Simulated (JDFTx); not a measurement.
# ZrSe2 (P-3m1) in JDFTx: further runs, part 2 of 2

JDFTx 1.7.0 (patched build).

### Step 4. Band structure, LDA

The input, bands.in:

```
lattice Hexagonal 7.1771798213 11.7011841637
coords-type Lattice
ion Zr     0.0000000000     0.0000000000     0.0000000000 1
ion Se     0.6666666667     0.3333333333     0.7500000000 1
ion Se     0.3333333333     0.6666666667     0.2500000000 1

ion-species pseudo/Zr.upf
ion-species pseudo/Se.upf
elec-cutoff 43 344
elec-ex-corr lda-PW
elec-smearing Fermi 0.0018374661
elec-n-bands 30
electronic-minimize nIterations 30 energyDiffThreshold 1e-06
davidson-band-ratio 1.3
forces-output-coords Cartesian
include path.kpoints
symmetries none
fix-electron-density run.$VAR

dump-name bands.$VAR
dump End Ecomponents EigStats BandEigs Kpoints Forces
```

The input, path.kpoints:

```
kpoint +0.0000000000 +0.0000000000 +0.0000000000 0.020000000000
kpoint +0.0833333333 +0.0000000000 +0.0000000000 0.020000000000
kpoint +0.1666666667 +0.0000000000 +0.0000000000 0.020000000000
kpoint +0.2500000000 +0.0000000000 +0.0000000000 0.020000000000
kpoint +0.3333333333 +0.0000000000 +0.0000000000 0.020000000000
kpoint +0.4166666667 +0.0000000000 +0.0000000000 0.020000000000
kpoint +0.5000000000 +0.0000000000 +0.0000000000 0.020000000000
kpoint +0.4444444444 +0.1111111111 +0.0000000000 0.020000000000
kpoint +0.3888888889 +0.2222222222 +0.0000000000 0.020000000000
kpoint +0.3333333333 +0.3333333333 +0.0000000000 0.020000000000
kpoint +0.2916666667 +0.2916666667 +0.0000000000 0.020000000000
kpoint +0.2500000000 +0.2500000000 +0.0000000000 0.020000000000
kpoint +0.2083333333 +0.2083333333 +0.0000000000 0.020000000000
kpoint +0.1666666667 +0.1666666667 +0.0000000000 0.020000000000
kpoint +0.1250000000 +0.1250000000 +0.0000000000 0.020000000000
kpoint +0.0833333333 +0.0833333333 +0.0000000000 0.020000000000
kpoint +0.0416666667 +0.0416666667 +0.0000000000 0.020000000000
kpoint +0.0000000000 +0.0000000000 +0.0000000000 0.020000000000
kpoint +0.0000000000 +0.0000000000 +0.1666666667 0.020000000000
kpoint +0.0000000000 +0.0000000000 +0.3333333333 0.020000000000
kpoint +0.0000000000 +0.0000000000 +0.5000000000 0.020000000000
kpoint +0.0714285714 +0.0000000000 +0.5000000000 0.020000000000
kpoint +0.1428571429 +0.0000000000 +0.5000000000 0.020000000000
kpoint +0.2142857143 +0.0000000000 +0.5000000000 0.020000000000
kpoint +0.2857142857 +0.0000000000 +0.5000000000 0.020000000000
kpoint +0.3571428571 +0.0000000000 +0.5000000000 0.020000000000
kpoint +0.4285714286 +0.0000000000 +0.5000000000 0.020000000000
kpoint +0.5000000000 +0.0000000000 +0.5000000000 0.020000000000
kpoint +0.4583333333 +0.0833333333 +0.5000000000 0.020000000000
kpoint +0.4166666667 +0.1666666667 +0.5000000000 0.020000000000
kpoint +0.3750000000 +0.2500000000 +0.5000000000 0.020000000000
kpoint +0.3333333333 +0.3333333333 +0.5000000000 0.020000000000
kpoint +0.2962962963 +0.2962962963 +0.5000000000 0.020000000000
kpoint +0.2592592593 +0.2592592593 +0.5000000000 0.020000000000
kpoint +0.2222222222 +0.2222222222 +0.5000000000 0.020000000000
kpoint +0.1851851852 +0.1851851852 +0.5000000000 0.020000000000
kpoint +0.1481481481 +0.1481481481 +0.5000000000 0.020000000000
kpoint +0.1111111111 +0.1111111111 +0.5000000000 0.020000000000
kpoint +0.0740740741 +0.0740740741 +0.5000000000 0.020000000000
kpoint +0.0370370370 +0.0370370370 +0.5000000000 0.020000000000
kpoint +0.0000000000 +0.0000000000 +0.5000000000 0.020000000000
kpoint +0.5000000000 +0.0000000000 +0.5000000000 0.020000000000
kpoint +0.5000000000 +0.0000000000 +0.3750000000 0.020000000000
kpoint +0.5000000000 +0.0000000000 +0.2500000000 0.020000000000
kpoint +0.5000000000 +0.0000000000 +0.1250000000 0.020000000000
kpoint +0.5000000000 +0.0000000000 +0.0000000000 0.020000000000
kpoint +0.3333333333 +0.3333333333 +0.0000000000 0.020000000000
kpoint +0.3333333333 +0.3333333333 +0.1666666667 0.020000000000
kpoint +0.3333333333 +0.3333333333 +0.3333333333 0.020000000000
kpoint +0.3333333333 +0.3333333333 +0.5000000000 0.020000000000
```

Potentials or basis: PseudoDojo-SR-LDA-0.4.1-standard.

Started as:

```
$ jdftx -c 1 -i bands.in -o bands.out
```

It converged, with:

```yaml
Band_gap_along_the_path: 0.26 eV, indirect (least direct gap 0.95 eV)
```

Levels at the corners of the path, in eV from the valence-band top:
| point | band 19 | band 20 | band 21 | band 22 | band 23 | band 24 | band 25 | band 26 |
| --- | --- | --- | --- | --- | --- | --- | --- | --- |
| Γ | -2.75 | -0.06 | -0.06 | -0.01 | 0.94 | 0.94 | 1.46 | 4.29 |
| M | -2.71 | -2.53 | -2.16 | -1.38 | 0.47 | 2.40 | 2.73 | 4.74 |
| K | -3.59 | -2.33 | -2.33 | -1.76 | 1.57 | 2.51 | 2.51 | 3.99 |
| Γ | -2.75 | -0.06 | -0.06 | -0.01 | 0.94 | 0.94 | 1.46 | 4.29 |
| A | -2.71 | -2.14 | -0.23 | -0.23 | 0.91 | 0.91 | 1.84 | 4.69 |
| L | -2.70 | -2.55 | -1.06 | -0.98 | 0.26 | 2.40 | 2.72 | 4.44 |
| H | -3.41 | -2.40 | -2.01 | -2.01 | 1.64 | 2.09 | 2.09 | 4.82 |
| A | -2.71 | -2.14 | -0.23 | -0.23 | 0.91 | 0.91 | 1.84 | 4.69 |
| L | -2.70 | -2.55 | -1.06 | -0.98 | 0.26 | 2.40 | 2.72 | 4.44 |
| M | -2.71 | -2.53 | -2.16 | -1.38 | 0.47 | 2.40 | 2.73 | 4.74 |
| K | -3.59 | -2.33 | -2.33 | -1.76 | 1.57 | 2.51 | 2.51 | 3.99 |
| H | -3.41 | -2.40 | -2.01 | -2.01 | 1.64 | 2.09 | 2.09 | 4.82 |

Caveat: the k mesh is coarse.

### Step 5. Band structure, PBE

The input, bands.in:

```
include ZrSe2.lattice
coords-type Lattice
include ZrSe2.ionpos

ion-species pseudo/Zr.upf
ion-species pseudo/Se.upf
elec-cutoff 43 344
elec-ex-corr gga-PBE
elec-smearing Fermi 0.0018374661
elec-n-bands 30
electronic-minimize nIterations 30 energyDiffThreshold 1e-06
davidson-band-ratio 1.3
forces-output-coords Cartesian
include path.kpoints
symmetries none
fix-electron-density run.$VAR

dump-name bands.$VAR
dump End Ecomponents EigStats BandEigs Kpoints Forces
```

The input, ZrSe2.lattice:

```
lattice \
    7.1771798213    -3.5885899107     0.0000000000 \
    0.0000000000     6.2156200529     0.0000000000 \
    0.0000000000     0.0000000000    11.7011841637
```

The input, ZrSe2.ionpos:

```
ion Zr     0.0000000000     0.0000000000     0.0000000000 1
ion Se     0.6666666667     0.3333333333     0.7500000000 1
ion Se     0.3333333333     0.6666666667     0.2500000000 1
```

path.kpoints is that of step 4.

Potentials or basis: PseudoDojo-SR-PBE-0.5-standard.

Started as:

```
$ jdftx -c 1 -i bands.in -o bands.out
```

The run converged. Its results:

```
Band gap along the path : 0.34 eV, indirect (least direct gap 1.02 eV)
```

Levels at the corners of the path, in eV from the valence-band top:
```
point  band 18  band 19  band 20  band 21  band 22  band 23  band 24  band 25  band 26  band 27
    Γ    -2.75    -2.75    -0.06    -0.06    -0.01     1.02     1.02     1.55     4.31     4.31
    M    -2.95    -2.68    -2.53    -2.14    -1.37     0.55     2.48     2.82     4.82     5.03
    K    -3.56    -3.56    -2.32    -2.32    -1.76     1.66     2.57     2.57     4.05     4.05
    Γ    -2.75    -2.75    -0.06    -0.06    -0.01     1.02     1.02     1.55     4.31     4.31
    A    -2.70    -2.70    -2.07    -0.23    -0.23     0.99     0.99     1.94     4.70     4.70
    L    -3.60    -2.70    -2.53    -1.07    -0.99     0.34     2.47     2.80     4.46     4.99
    H    -3.73    -3.37    -2.37    -2.01    -2.01     1.72     2.18     2.18     4.84     4.84
    A    -2.70    -2.70    -2.07    -0.23    -0.23     0.99     0.99     1.94     4.70     4.70
    L    -3.60    -2.70    -2.53    -1.07    -0.99     0.34     2.47     2.80     4.46     4.99
    M    -2.95    -2.68    -2.53    -2.14    -1.37     0.55     2.48     2.82     4.82     5.03
    K    -3.56    -3.56    -2.32    -2.32    -1.76     1.66     2.57     2.57     4.05     4.05
    H    -3.73    -3.37    -2.37    -2.01    -2.01     1.72     2.18     2.18     4.84     4.84
```

Caveat: the k mesh is coarse.

### Step 6. How close it comes

Step 2. The gap isn't set beside the deposited one, since the derivative discontinuity is missing.

Step 4. A measured gap of ZrSe2 is 1.2 eV (indirect; quoted in “Stress-Tuned Optical Transitions in Layered 1T-MX2 (M= Hf, Zr, Sn; X= S, Se) Crystals”, 2022, arxiv:2210.12074); the calculated 0.26 eV misses it by -0.94 eV. Spin-orbit coupling on Se, Zr is left out. The value is that of LDA, without temperature or zero-point motion. Semilocal functionals fall short of measured gaps as a rule.

Step 5. Against the measured gap of ZrSe2, 1.2 eV (indirect; quoted in “Stress-Tuned Optical Transitions in Layered 1T-MX2 (M= Hf, Zr, Sn; X= S, Se) Crystals”, 2022, arxiv:2210.12074), the calculated 0.34 eV is off by -0.86 eV. Spin-orbit coupling on Se, Zr is left out. The value is that of PBE, without temperature or zero-point motion. Semilocal functionals fall short of measured gaps as a rule.
